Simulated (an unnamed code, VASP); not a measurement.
**One calculation of HfO2, two programs**

The input INCAR:

```
  AGGAC = 1.0
  AGGAX = 1.0
  ALDAC = 0.0
  ALDAX = 1.0
  ALGO = Normal
  EDIFF = 1E-6
  EDIFFG = -0.01
  ENCUT = 600
  GGA = B5
  IBRION = 2
  ISIF = 3
  ISMEAR = -1
  LASPH = T
  LCHARG = F
  LREAL = F
  LWAVE = F
  NELM = 60
  NSW = 60
  PREC = Accurate
  SIGMA = 0.05
```

File KPOINTS:

```
k-points
0
Gamma
  6 6 8
```

Contents of POSCAR:

```
HfO2
1.0
    4.8135329900      0.0000000000      0.0000000000
    0.0000000000      4.8135329900      0.0000000000
    0.0000000000      0.0000000000      3.2054154100
Hf O
2 4
Direct
    0.5000000000      0.5000000000      0.5000000000
    0.0000000000      0.0000000000      0.0000000000
    0.8050448800      0.1949551200      0.5000000000
    0.6949551200      0.6949551200      0.0000000000
    0.3050448800      0.3050448800      0.0000000000
    0.1949551200      0.8050448800      0.5000000000
```

File input.yaml:

```yaml
crystal:
  lattice:
    - [4.81353299, 0.0, 0.0]
    - [0.0, 4.81353299, 0.0]
    - [0.0, 0.0, 3.20541541]
  atoms:
    - { symbol: Hf, position: [0.5, 0.5, 0.5] }
    - { symbol: Hf, position: [0.0, 0.0, 0.0] }
    - { symbol: O, position: [0.80504488, 0.19495512, 0.5] }
    - { symbol: O, position: [0.69495512, 0.69495512, 0.0] }
    - { symbol: O, position: [0.30504488, 0.30504488, 0.0] }
    - { symbol: O, position: [0.19495512, 0.80504488, 0.5] }
hamiltonian:
  xc: blyp
  pseudopotentials: { kind: paw }
kpoints:
  mp_grid: { grid: [6, 6, 8] }
scf:
  occupations: { method: fermi_dirac, width: 0.05 }
output:
  forces: true
  stress: true
  eigenvalues: true
relax:
  f_tol: 0.01
  max_steps: 40
  cell: { stress_tol: 0.05 }
```

Measurements of this composition are mostly on another form, of space group No. 14.

Alike in both runs: task relaxation of cell and atoms; functional BLYP; k mesh 6 × 6 × 8; occupations fermi-dirac, width 0.05 eV; no spin polarisation.

```csv
,VASP,unnamed code
version,VASP 6.6.1,unnamed code
potentials or method,"VASP PAW PBE potentials, release 64 (Hf_pv, O)",unnamed-code PAW
plane-wave cutoff (eV),600,420
valence electrons in the cell,44,76
```

|  | VASP | unnamed code | unnamed code less VASP |
| --- | --- | --- | --- |
| gap on the k mesh at the Fermi level, each at its own relaxed structure (eV) | 3.83 | 3.83 | -0.001 |
| relaxed volume (Å³/atom) | 13.02 | 13.16 | +0.134 |
| relaxed cell length with the largest relative difference (Å) | 4.903 | 4.921 | +0.0180 |
| energy change over the relaxation (meV/atom) | -22 | -32 | -9.8 |

The two sets of potentials don't hold the same shells in valence.

Caveats: spin-orbit coupling is left out, which moves the levels of the heavy elements; the PAW data sets were made with another functional, which shifts forces and pressure a little (VASP); the plane-wave basis is chosen anew once the cell has moved, so the energies of steps on either side of that aren't comparable (unnamed code); the pressure holds a Pulay correction of +0.9 GPa for the finite cutoff (unnamed code); the PAW data sets come from PBE, with cores solved anew for the run's functional, which leaves a small shift of forces and pressure (unnamed code). A k mesh can miss the band edges.

Cost of the runs:

- unnamed code: 17 s of wall time on 2 threads of an AMD EPYC 9R45 (Zen 5), started by `dft run input.yaml --threads 2 --pin off --max-ram 5632MiB --backend cpu --events-out ev --progress --plain --runs-dir out`.

Each run was timed once on a host shared with other jobs, which can slow it. The unnamed code's time covers its whole relaxation, of 10 steps. The unnamed code was a development build.
